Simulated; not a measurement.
Method: DFT PBE, scalar-relativistic, plane waves, PAW. All cells share a 420 eV cutoff and Γ-centred k meshes spaced at most about 0.3 Å⁻¹ (about 0.25 or finer for metals, 2π included). No spin polarisation.

These are static total energies at zero pressure.

Problem. Order these relaxed structures of SiTe₂ by energy, lowest first, with the energy over the lowest of them.
A.

```
Si Te
1.0
    -1.86618    1.86618   11.58094
     1.86618   -1.86618   11.58094
     1.86618    1.86618  -11.58094
Si Te
2 4
Direct
  0.00000 0.00000 0.00000
  0.75000 0.25000 0.50000
  0.43134 0.43134 0.00000
  0.18134 0.68134 0.50000
  0.31866 0.81866 0.50000
  0.56866 0.56866 0.00000
```

B.

```
Si Te
1.0
    -2.58997    2.58997    6.76194
     2.58997   -2.58997    6.76194
     2.58997    2.58997   -6.76194
Si Te
1 2
Direct
  0.00000 0.00000 0.00000
  0.16975 0.16975 0.00000
  0.83025 0.83025 0.00000
```

C.

```
Si Te
1.0
    -1.82008    1.82008    5.62901
     1.82008   -1.82008    5.62901
     1.82008    1.82008   -5.62901
Si Te
1 2
Cartesian
  0.0000 0.0000 0.0000
  0.0000 0.0000 7.2526
  0.0000 0.0000 4.0054
```

D.

```
Si Te
1.0
     0.00000    3.57701    3.57701
     3.57701    0.00000    3.57701
     3.57701    3.57701    0.00000
Si Te
1 2
Direct
  0.75000 0.75000 0.75000
  0.25000 0.25000 0.25000
  0.50000 0.50000 0.50000
```

Solution. A (0 meV/atom), C (12 meV/atom), B (140 meV/atom), D (299 meV/atom). Forms: A I4_1/amd; C I4/mmm; B I4/mmm; D F-43m. Counting Te atoms around Si (those within 1.25 times the shortest such distance or 1.15 times the sum of covalent radii; a plus sign parts nearer from farther groups; the shortest distance is added where it is long for a bond): A has Si 8 from 3.1 Å; C has Si 8 from 3.0 Å; B has Si 2; D has Si 4+6 from 3.1 Å. All come from invented guesses. The lowest form computed isn't among them: it has the cadmium iodide type, space group P-3m1 (No. 164), 30.4 Å³/atom, is reached from a Materials Project cell and lies 0.38 eV/atom below the best shown. Even the lowest of the cells shown lies +0.42 eV/atom against the elements.

The k mesh leaves some 4 meV/atom of noise in the energy of each metallic cell. No dispersion correction is applied, so the spacing and binding between layers, chains or molecules are poorly described (I4/mmm at 24.9 Å³/atom, I4/mmm at 60.5 Å³/atom), and this can change margins and order among such cells. Spin–orbit coupling, which can matter for Te, is left out. Cells relaxed within their symmetry can be saddle points. Some candidate types were left out of the draw beforehand, so a known form may be missing.
